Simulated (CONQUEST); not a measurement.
## Te2Pd (Merenskyite): equation of state with PBEsol

Te2Pd (Merenskyite):

```
CELL_PARAMETERS angstrom
4.03650 0.00000 0.00000
0.00000 5.12620 0.00000
0.00000 0.00000 6.99142
ATOMIC_POSITIONS crystal
Te 0.00000 0.75000 0.33333
Te 0.50000 0.75000 0.83333
Te 0.00000 0.25000 0.66667
Te 0.50000 0.25000 0.16667
Pd 0.00000 0.00000 0.00000
Pd 0.50000 0.00000 0.50000
```

```json
{"Program": "CONQUEST 1.3", "Task": "equation of state", "Functional": "PBEsol", "Potentials or basis": "PseudoDojo NC PBEsol, DZP, grid of 40 × 48 × 72 points", "k mesh": "7 × 5 × 4", "Occupations": "fermi-dirac, width 0.05 eV", "Spin": "no spin polarisation", "Solver": "diagonalisation", "SCF tolerance": "1e-06"}
```

The equilibrium volume is 25.39 Å³/atom and the bulk modulus at fixed shape and positions is 87 GPa. The pressure derivative of the bulk modulus is 6.3 (rough: it moves with the points fitted).

Energy against volume, from the lowest point:
| volume (Å³/atom) | energy (meV/atom) |
| --- | --- |
| 22.664 | 104.14 |
| 23.147 | 66.86 |
| 23.629 | 39.10 |
| 24.111 | 19.58 |
| 24.593 | 7.05 |
| 25.075 | 0.61 |
| 25.558 | 0.00 |

All runs of the series together: 7.3 min on 1 thread of Intel(R) Xeon(R) 6975P-C (Granite Rapids), on a shared host.

Caveat: the DZP basis gives volumes some 2 % larger than converged bases do, and moduli off by several per cent; the cell was scaled at fixed shape and fractional positions, which overstates the stiffness of a crystal with free parameters, most of all of layers and chains; the basis of atomic orbitals isn't converged, which shifts pressures, moduli and gaps. Spin-orbit coupling is left out, which matters for the levels of Te.
